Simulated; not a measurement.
Clean, relaxed (001) surface of Ru, space group P6_3/mmc (No. 194) (top face towards +c; atoms held fixed, by place in the list: 1):

```
Ru
1.0
     2.68952    0.00000    0.00000
    -1.34476    2.32920    0.00000
     0.00000    0.00000   21.25192
Ru
3
Direct
  0.33333 0.66667 0.39996
  0.66667 0.33333 0.49648
  0.33333 0.66667 0.59300
```

Computed with an electronic-structure code, DFT PBEsol, scalar-relativistic, plane waves, PAW. Cutoff 420 eV; k points 12×12×1 on the computed 3-atom cell (Γ-centred); Gaussian smearing, width 0.10 eV; no spin polarisation. A dipole correction removes the field between periodic images along c.

CO is put at the top (Ru) at (0.33, 0.67) site, one adsorbate per 6.3 Å², and relaxed. The adsorption energy is E(slab + adsorbate) − E(slab) − E(free adsorbate, spin-polarised where open-shell). Heights count from the highest slab atom after relaxation. Bonded neighbours lie within 1.25 times the sum of covalent radii (1.35 for H) and, on that scale, within 12 % of the closest. With the adsorbate the cell is lengthened along c to keep the vacuum.

Task: How strongly does it bind, and where does its anchoring atom end?

Result: -1.45 eV; at (0.33, 0.67), 1 bonded neighbour (Ru).

Task: How high does its anchoring atom sit over the highest slab atom, and what is the shortest contact with the surface?

Result: 1.89 Å; C–Ru 1.89 Å.

Task: The clean face has a work function of 5.09 eV. How does the adsorbate change it?

Result: By +1.05 eV.

Task: Does the adsorbate stay in one piece?

Result: Yes.

Each end is the local minimum or symmetric point that its start leads to. The slab is only 4.3 Å thick, so the energies aren't converged with thickness.

For at least one of the starts the bottom face's work function also shifts by over 0.1 eV: the slab is too thin to screen the adsorbate, so the work functions aren't converged with thickness.

Wall times, where recorded: PBEsol cell relaxation (2 atoms), 26 s on 2 threads; PBEsol relaxation (5 runs, 2 to 5 atoms), 35 s to 1.7 min each on one thread. They ran on various AMD EPYC, Arm Neoverse and Intel Xeon processors (where recorded). Launch command of the longest: `dft run input.yaml --threads 1 --pin off --max-ram 2560MiB --backend cpu --events-out ev --progress --plain --runs-dir out`. The times give a sense of scale, and aren't a controlled comparison. Some hosts were shared, so the times are rough. The program was a development build.
